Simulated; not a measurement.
Here is a calculation.

input.yaml

```yaml
crystal:
  lattice:
    - [3.38, 0.0, 0.0]
    - [0.0, 3.79, 0.0]
    - [0.0, 0.0, 8.03]
  atoms:
    - { symbol: Ti, position: [0.5, 0.0, 0.878] }
    - { symbol: Ti, position: [0.0, 0.5, 0.122] }
    - { symbol: Cl, position: [0.0, 0.0, 0.68] }
    - { symbol: Cl, position: [0.5, 0.5, 0.32] }
    - { symbol: O, position: [0.0, 0.0, 0.065] }
    - { symbol: O, position: [0.5, 0.5, 0.935] }
hamiltonian:
  xc: pbesol
  pseudopotentials: { kind: paw }
  dispersion: d4
kpoints:
  mp_grid: { grid: [8, 7, 4] }
scf:
  occupations: { method: fermi_dirac, width: 0.05 }
output:
  forces: true
  stress: true
  write_density: true
  write_potential: true
  elf: true
  volumetric_format: npy
relax:
  f_tol: 0.01
  max_steps: 40
  cell: { stress_tol: 0.05 }
```

Potentials or basis: built-in PAW.

The run is started by

```console
$ dft run input.yaml --threads 2 --pin off --max-ram 5632MiB --backend cpu --events-out ev --progress --plain --runs-dir out
```

Q: Estimate the relaxed cell.

A: a = 3.195 Å, b = 3.943 Å, c = 7.450 Å, α = 90.00°, β = 90.00°, γ = 90.00°.

Q: Estimate the relaxed volume.

A: 15.64 Å³/atom.

Q: Estimate the band gap on the k mesh.

A: None (metal or under the smearing width).

The path:
| step | energy change (eV) | largest force (eV/Å) | volume (Å³) |
| --- | --- | --- | --- |
| 1 | 0.0000 | 1.8443 | 102.87 |
| 2 | -0.3672 | 0.5480 | 97.85 |
| 3 | -0.4532 | 0.3458 | 95.03 |
| 4 | -0.5125 | 0.2929 | 95.86 |
| 5 | -0.6129 | 0.6451 | 97.90 |
| 6 | -0.6728 | 0.5903 | 96.59 |
| 7 | -0.7077 | 0.1994 | 94.66 |
| 8 | -0.7168 | 0.0472 | 94.11 |
| 9 | -0.7172 | 0.0139 | 94.44 |
| 10 | -0.7171 | 0.0018 | 94.49 |
| 11 | -0.7122 | 0.0023 | 94.49 |
| 12 | -0.7133 | 0.0056 | 94.02 |
| 13 | -0.7137 | 0.0019 | 93.85 |
| 14 | -0.7126 | 0.0019 | 93.85 |

Caveat: the plane-wave basis is chosen anew once the cell has moved, so the energies of steps on either side of that aren't comparable; semilocal functionals often make such compounds metallic where correlation or magnetic order opens a gap, which also shifts bond lengths; the PAW data sets come from PBE, with cores solved anew for the run's functional, which leaves a small shift of forces and pressure.

Time and hardware: the PBEsol+D4 cell relaxation behind this (6 atoms in its input) took 2.6 min of wall time on 2 threads of Intel Xeon at 2.5 GHz (Skylake/Cascade Lake), with a peak memory of 0.52 GiB. The host was shared with other jobs. The program was a development build.
